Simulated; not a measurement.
**A point defect in SnS**

Method: DFT PBE, scalar-relativistic, plane waves, PAW. (420 eV cutoff, 2×2×2 k-mesh, Gaussian smearing of 0.01 eV, collinear spin in charge +1, -1 alone)

Host crystal, relaxed:

```
CELL_PARAMETERS angstrom
11.44744 0.00000 0.00000
0.00000 4.02226 0.00000
0.00000 0.00000 4.45657
ATOMIC_POSITIONS crystal
Sn 0.62153 0.25000 0.36950
Sn 0.37847 0.75000 0.63050
Sn 0.87847 0.75000 0.86950
Sn 0.12153 0.25000 0.13050
S 0.34985 0.25000 0.02261
S 0.65015 0.75000 0.97739
S 0.15015 0.75000 0.52261
S 0.84985 0.25000 0.47739
```

Supercell of 32 atoms, rows in host cell vectors: 0 0 2; 0 2 -1; -1 0 0. Atoms relax at the host's cell, keeping the symmetry that the supercell leaves at the site. The cell is small, so energies carry finite-size errors of tenths of an eV. The host's Kohn–Sham gap is 0.93 eV. Atoms are taken from and returned to the elements' standard states. Charged cells are corrected for image charges with the computed static dielectric tensor (mean 29.9) and aligned with the host's potential at far atoms (alignment terms reach 0.08 eV). No band-filling term is added, and the Fermi level counts from the host's valence band top.

Spin-orbit coupling is left out, which matters for the bands and energies of heavy elements. Starting moments were lost in some runs.

The defect is a foreign atom on a Sn site at (0.622, 0.250, 0.369) of the host cell.

```tsv
charge	E_f at the valence band top (eV)	over the neutral state (eV)	moment (μB)	largest move (Å)	atoms near the site
+1	-0.01	0.10	0.00	0.09	1 S at 2.79 Å, 2 S at 2.80 Å
0	-0.11	0.00	0.00	0.09	1 S at 2.78 Å, 2 S at 2.80 Å
-1	1.09	1.20	0.14	0.09	1 S at 2.79 Å, 2 S at 2.81 Å
```

Among the charges computed the stable one is 0 at the valence band top and stays so across the gap. In charge +1, -1 the extra carrier would gain by moving to a band edge of the host, so it isn't bound in the gap. In charge +1, -1 the cell has partly filled bands: a level of the defect may be part filled, the carrier may sit in the host's bands, or levels may cross between the k points, so transitions that involve it are doubtful. Fractional moments come from partly filled bands of the small cell.

(1) Which element is it? Judge by the nearest distance in charge 0 and covalent radii.
A. B
B. Ni
C. Pb
D. Al
E. S

Results:

(1) C. The nearest neighbour is S at 2.78 Å, and the summed covalent radii with S are 2.26 Å for Al, 1.89 Å for B, 2.29 Å for Ni, 2.51 Å for Pb, 2.10 Å for S, so Pb fits best. Bonds can miss such sums by a tenth of an ångström or more.

Timing: 7 of the runs behind this needed 3.5 s to 2.1 min of wall time each (median 25 s), on 1 to 10 threads of various AMD EPYC, Arm Neoverse and Intel Xeon processors (where recorded). Of these: PBE single point, 17 s on 4 threads; PBE relaxation (3 runs), 43 s to 2.1 min each on 4 threads. Launch command of the longest: `dft run input.yaml --threads 4 --pin off --max-ram 10240MiB --backend cpu --events-out ev --progress --plain --runs-dir out`. Each time covers all that its run computed. Some machines were shared with other jobs. The program was a development build.
